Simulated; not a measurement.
# Ga (C2/c): notebook, part 2 of 2

The steps go on from the part before.

## Step 4: Elastic constants, PBEsol

input.yaml reads:

```yaml
crystal:
  lattice:
    - [1.383, -4.0265, 0.0]
    - [1.383, 4.0265, 0.0]
    - [-0.1174474948, 0.0, 3.3299294416]
  atoms:
    - { symbol: Ga, position: [0.131, 0.869, 0.75] }
    - { symbol: Ga, position: [0.869, 0.131, 0.25] }
hamiltonian:
  xc: pbesol
  pseudopotentials: { kind: paw }
kpoints:
  mp_grid: { grid: [10, 10, 8] }
scf:
  occupations: { method: fermi_dirac, width: 0.05 }
output:
  forces: true
  stress: true
elastic:
  mode: clamped_ion
  stencil: two_point
```

Potentials or basis: built-in PAW.

Run with:

```
dft run input.yaml --threads 2 --pin off --max-ram 5632MiB --backend cpu --events-out ev --progress --plain --runs-dir out
```

Log:

```text
Warning: RAYON_NUM_THREADS=2 ignored (pool sized by the plan → 2); use --threads N
Engine: dft, aarch64-unknown-linux-gnu
Pseudopotentials: kind: paw
Pseudopotential: Ga, paw, valence charge 13, recommended cutoff 420 eV (normal), Ga.paw
Functional definition: PBEsol
  exchange = pbesol_x
  correlation = pbesol_c
Crystal: 2 atoms, lattice volume = 37.086 Å³
Basis set: ecut = 420 eV, 721 PW (Γ), exchange–correlation on 60×60×48 points (8 copies of the dense FFT grid, shifted against one another)
Bands: 17, of which v1, the nominal top of the filled ones, is band 13 counted from 1 (12 counted from 0)
Symmetry: 4 space group operations
Space group: C2/c (ITA 15), of the structure as read, at distance tolerance 3.3e-5 Å
k-points: 227 of 800
Non-local potential: Ga, projectors of the file, l = 0: 2, l = 1: 2, l = 2: 3, l = 3: 1
PAW form: soft (Blöchl's): semilocal exchange-correlation on the pseudo side does not see the compensation charge
PAW frozen core: Ga, regenerated for the run's functional, and the local potential with it (the file was generated under x = pbe(κ = 0.804, μ = 0.2195149727645171), c = pbe(β = 0.06672455060314922))
PAW one-centre angular grid: Ga, 590 points (default); XC on 64 Gauss nodes
Initial density: superposition of atomic densities (neutral atoms: chi_scale 0, normalization atom), corrected by the library's trained network
Initial wavefunctions: pseudopotential atomic-orbital guess
Functional: x = pbesol(κ = 0.804, μ = 0.12345679012345678), c = pbesol(β = 0.046)
SCF iter   1: F=—  HF=-7486.375367 eV  |F-HF|=—  |Δ(HF+E_count)|=         —  Δρ=2.02e-3  dr2=1.21e-3  ethr=1.77e-3  ⟨swp⟩=5.6  Hψ=18343  notcnv=0
preconditioner: auto → Kerker (q_TF=auto, 2.571 Å⁻¹)  [metal: Δε(μ)=0.010 eV  Ē_g=17.148 eV  σ=0.050 eV  W_gap=0.05  n_scr=12 (ndim 8)  ℏωp=31.1 eV  f_vac=0.000  D(μ)=0.71/eV (n_scr^D=2)]
SCF iter   2: F=—  HF=-7486.374041 eV  |F-HF|=—  |Δ(HF+E_count)|=   1.33e-3  Δρ=1.04e-3  dr2=4.28e-4  ethr=4.64e-6  ⟨swp⟩=2.0  Hψ=8036  notcnv=0
SCF iter   3: F=—  HF=-7486.373994 eV  |F-HF|=—  |Δ(HF+E_count)|=   4.65e-5  Δρ=4.53e-4  dr2=1.19e-4  ethr=1.64e-6  ⟨swp⟩=1.0  Hψ=3869  notcnv=0
SCF iter   4: F=—  HF=-7486.373968 eV  |F-HF|=—  |Δ(HF+E_count)|=   2.60e-5  Δρ=1.02e-4  dr2=7.27e-6  ethr=4.58e-7  ⟨swp⟩=2.9  Hψ=6798  notcnv=0
SCF iter   5: F=—  HF=-7486.373965 eV  |F-HF|=—  |Δ(HF+E_count)|=   3.34e-6  Δρ=1.28e-4  dr2=2.86e-6  ethr=2.80e-8  ⟨swp⟩=2.0  Hψ=6798  notcnv=0
SCF iter   6: F=—  HF=-7486.373962 eV  |F-HF|=—  |Δ(HF+E_count)|=   2.37e-6  Δρ=1.59e-5  dr2=7.33e-8  ethr=1.10e-8  ⟨swp⟩=2.0  Hψ=6130  notcnv=0
SCF iter   7: F=—  HF=-7486.373962 eV  |F-HF|=—  |Δ(HF+E_count)|=   8.01e-8  Δρ=1.08e-5  dr2=1.96e-8  ethr=2.82e-10  ⟨swp⟩=2.0  Hψ=6802  notcnv=0
SCF iter   8: F=—  HF=-7486.373962 eV  |F-HF|=—  |Δ(HF+E_count)|=   9.92e-9  Δρ=3.28e-6  dr2=1.99e-9  ethr=7.52e-11  ⟨swp⟩=2.0  Hψ=6108  notcnv=0
SCF iter   9: F=—  HF=-7486.373962 eV  |F-HF|=—  |Δ(HF+E_count)|=   1.25e-9  Δρ=7.65e-7  dr2=1.05e-10  ethr=7.67e-12  ⟨swp⟩=2.0  Hψ=6611  notcnv=0
SCF iter  10: F=—  HF=-7486.373962 eV  |F-HF|=—  |Δ(HF+E_count)|=  5.28e-11  Δρ=6.28e-8  dr2=8.04e-13  ethr=4.04e-13 (applied; sched 1.00e-12)  ⟨swp⟩=2.0  Hψ=6730  notcnv=0  defer=2
SCF iter  11: F=-7486.373962 eV  HF=-7486.373962 eV  |F-HF|=9.09e-13  |Δ(HF+E_count)|=    0.00e0  Δρ=4.19e-9  dr2=5.98e-15  ethr=1.00e-12  ⟨swp⟩=4.9  Hψ=15027  notcnv=0
SCF 1 converged in 11 iterations: F = -7486.373962 eV  dr2 = 5.98e-15
Crystal: 2 atoms, lattice volume = 37.012 Å³
Basis set: ecut = 420 eV, 717 PW (Γ), exchange–correlation on 60×60×48 points (8 copies of the dense FFT grid, shifted against one another)
Initial density: handed on by an earlier stage of this run
Initial wavefunctions: those handed on with the density
iter 1 solved again at ethr=2.44e-8 eV; its pass at ethr=3.10e-3 eV (dr2=6.34e-6 eV) is discarded
SCF iter   1: F=—  HF=-7486.374543 eV  |F-HF|=—  |Δ(HF+E_count)|=         —  Δρ=1.22e-4  dr2=6.49e-6  ethr=2.44e-8  ⟨swp⟩=2.7  Hψ=22189  notcnv=0
preconditioner: auto → Kerker (q_TF=auto, 2.572 Å⁻¹)  [metal: Δε(μ)=0.015 eV  Ē_g=17.205 eV  σ=0.050 eV  W_gap=0.07  n_scr=12 (ndim 8)  ℏωp=31.1 eV  f_vac=0.000  D(μ)=0.73/eV (n_scr^D=4)]
SCF iter   2: F=—  HF=-7486.374540 eV  |F-HF|=—  |Δ(HF+E_count)|=   2.18e-6  Δρ=7.93e-5  dr2=2.80e-6  ethr=2.44e-8  ⟨swp⟩=1.0  Hψ=3838  notcnv=0
SCF iter   3: F=—  HF=-7486.374538 eV  |F-HF|=—  |Δ(HF+E_count)|=   2.00e-6  Δρ=3.42e-5  dr2=3.62e-7  ethr=1.08e-8  ⟨swp⟩=2.0  Hψ=6225  notcnv=0
[... 140 lines left out ...]
  E_paw        = -3893.112502  (= ΣΔE_a)
  E_vpaw       = -812.538648  (= ΣTr[D̂ρ^β])
  E_aug_tail   = -0.000232  (compensation charges beyond the density's cutoff)
  E_ewald      = -2630.197496
  E_core_change = 1.725956  (= ΣΔE_core)
  E_smearing   = -0.005778  (= −TS)
  E_closure    = 0.000000  (closes the sum)
  Σ components = -7486.373962   (vs F -7486.373962, Δ=0.00e0)
--- Forces (eV/Å), atoms counted from 1 ---
  atom   1  Ga    -0.00000000    -0.19693491     0.00000000
  atom   2  Ga     0.00000000     0.19693491    -0.00000000
  max |Σ_I F_I| component: 0.00e0 eV/Å
--- Stress (GPa, compression-positive) ---
       -1.330919       0.000000       0.423875
        0.000000      -1.821671      -0.000000
        0.423875      -0.000000      -2.747928
  P = ⅓ Tr σ = -1.9668 GPa (-19.668 kbar)
--- Band table (eV; the first three rows and the last of 227) ---
  k-point 0: bands = ["-5.3703", "-5.3608", "-5.3249", "-5.3018", "-5.0245", "-5.0242", "-4.9956", "-4.9916", "-4.9779", "-4.8414", "-1.4942", "7.6437", "8.1095", "11.3622", "15.1520", "19.4092", "19.9079"]
  k-point 1: bands = ["-5.3808", "-5.3355", "-5.3245", "-5.2781", "-5.0540", "-5.0520", "-4.9826", "-4.9681", "-4.9666", "-4.8664", "-1.2795", "7.7157", "7.8954", "10.2424", "17.2292", "18.4025", "18.4963"]
  k-point 2: bands = ["-5.3862", "-5.3268", "-5.2776", "-5.2239", "-5.0901", "-5.0872", "-5.0029", "-4.9408", "-4.9376", "-4.9265", "-0.6322", "5.9738", "8.6377", "10.0165", "15.8592", "16.0457", "20.1020"]
  k-point 226: bands = ["-5.3217", "-5.3217", "-5.2416", "-5.2416", "-5.0429", "-5.0429", "-5.0100", "-5.0100", "-4.9916", "-4.9916", "3.7326", "3.7326", "5.3351", "5.3351", "20.5681", "20.5681", "21.5160"]
--- Elastic constants: 6 strain directions × 2 members + reference (group order 4) ---
  dense FFT box of the reference and of every strained cell: 30×30×24
  strains applied: 11, 22, 33, 23, 13, 12; error gains: componentwise 1.00 (the most a stress slope's error grows in a printed constant), spectral 1.00 (1 for all six strains in a standard setting)
  C = ∂σ_k/∂η_j (tension-positive GPa; Voigt order 11 22 33 23 13 12):
        84.809     31.031     51.127      0.000     11.384      0.000
        30.734     82.178     40.320      0.000     -2.275      0.000
        49.648     39.319     58.288      0.000     -3.856     -0.000
        -0.000     -0.000     -0.000     18.834      0.000     13.586
        11.759     -1.842     -3.361     -0.000     12.474     -0.000
        -0.000     -0.000     -0.000     13.536      0.000     13.939
  reference stress σ⁰ (GPa):      1.331      1.822      2.748      0.000     -0.424     -0.000
  C* (energy form; C + prestress term) asymmetry max|C*_kj − C*_jk| = 1.940e-1 GPa — a small one proves nothing (zero by symmetry where the batch's group is 432, −43m or m−3m); a large one is finite-difference/SCF noise where every solve meets its electron count
  moduli (Voigt/Reuss/Hill, GPa): K = 51.94/51.08/51.51   G = 15.99/6.21/11.10   E = 31.07   ν = 0.399
  mechanically stable: yes (min eigenvalue of sym C = 2.61 GPa)
  strain η (Voigt 11):  stress-route row diagonal C_11 = 84.81 GPa, energy-path curvature d²(F+E_count+ΔE)/dδ²/Ω₀ = 84.77 GPa
         δ    σ_11 (GPa)             F (eV)   n_scf  n_hpsi   n_pw
    -2.000e-3       1.1631       -7486.3745380       9   81872    746
     2.000e-3       1.5024       -7486.3733050       6   53944    746
  strain η (Voigt 22):  stress-route row diagonal C_22 = 82.18 GPa, energy-path curvature d²(F+E_count+ΔE)/dδ²/Ω₀ = 81.64 GPa
         δ    σ_22 (GPa)             F (eV)   n_scf  n_hpsi   n_pw
    -2.000e-3       1.6551       -7486.3747644       8   82390    742
     2.000e-3       1.9839       -7486.3730796       7   62599    746
  strain η (Voigt 33):  stress-route row diagonal C_33 = 58.29 GPa, energy-path curvature d²(F+E_count+ΔE)/dδ²/Ω₀ = 58.42 GPa
         δ    σ_33 (GPa)             F (eV)   n_scf  n_hpsi   n_pw
    -2.000e-3       2.6265       -7486.3752071       9   82461    746
     2.000e-3       2.8596       -7486.3726628       7   64375    746
  strain η (Voigt 23):  stress-route row diagonal C_44 = 18.83 GPa, energy-path curvature d²(F+E_count+ΔE)/dδ²/Ω₀ = 17.60 GPa
         δ    σ_23 (GPa)             F (eV)   n_scf  n_hpsi   n_pw
    -2.000e-3      -0.0377       -7486.3739534       8  127650    746
     2.000e-3       0.0377       -7486.3739534       6  105413    746
  strain η (Voigt 13):  stress-route row diagonal C_55 = 12.47 GPa, energy-path curvature d²(F+E_count+ΔE)/dδ²/Ω₀ = 11.55 GPa
         δ    σ_13 (GPa)             F (eV)   n_scf  n_hpsi   n_pw
    -2.000e-3      -0.4484       -7486.3737607       8   72388    746
     2.000e-3      -0.3985       -7486.3741528       7   64240    746
  strain η (Voigt 12):  stress-route row diagonal C_66 = 13.94 GPa, energy-path curvature d²(F+E_count+ΔE)/dδ²/Ω₀ = 12.96 GPa
         δ    σ_12 (GPa)             F (eV)   n_scf  n_hpsi   n_pw
    -2.000e-3      -0.0279       -7486.3739557       8  132717    744
     2.000e-3       0.0279       -7486.3739557       7  112282    744
```

Wall time 76 s (2 threads of Arm Neoverse V1, shared host); peak memory 0.53 GiB.

Results:

- Free energy: -7486.3740 eV
- Pressure: -2.0 GPa
- Largest force: 0.197 eV/Å
- Band gap on the k mesh: none (metal or under the smearing width)
- Voigt bulk modulus: 52 GPa

Forces on the atoms (eV/Å):
```
Ga   0.000 -0.197  0.000
Ga   0.000  0.197  0.000
```

Elastic tensor in Voigt notation (GPa, ions clamped, in the Cartesian axes of the cell as first typed):
```
85 31 51  0 11  0
31 82 40  0 -2  0
50 39 58  0 -4  0
 0  0  0 19  0 14
12 -2 -3  0 12  0
 0  0  0 14  0 14
```

Caveat: elastic constants of metals need much finer meshes, so these are rough; the PAW data sets come from PBE, with cores solved anew for the run's functional, which leaves a small shift of forces and pressure.

## Step 5: Summary

| task | spin | points for each segment of the path | q mesh | atoms under strain | gap on the mesh (eV) | pressure (GPa) | largest force (eV/Å) |
| --- | --- | --- | --- | --- | --- | --- | --- |
| band structure | SOC, no magnetisation | 14 | - | - | none | -2.0 | 0.20 |
| phonons | off | 8 | 2 × 2 × 2 | - | none | - | - |
| elastic constants | off | - | - | clamped | none | -2.0 | 0.20 |

Alike in all rows: level PBEsol; potentials or basis built-in PAW; cell as given; k mesh 10 × 10 × 8; cutoff (eV) 420; smearing fermi-dirac 0.05 eV.

Caveats: the PAW data sets come from PBE, with cores solved anew for the run's functional, which leaves a small shift of forces and pressure; elastic constants of metals need much finer meshes, so these are rough (some runs).

Absolute energies hang on the potentials; compare differences alone.
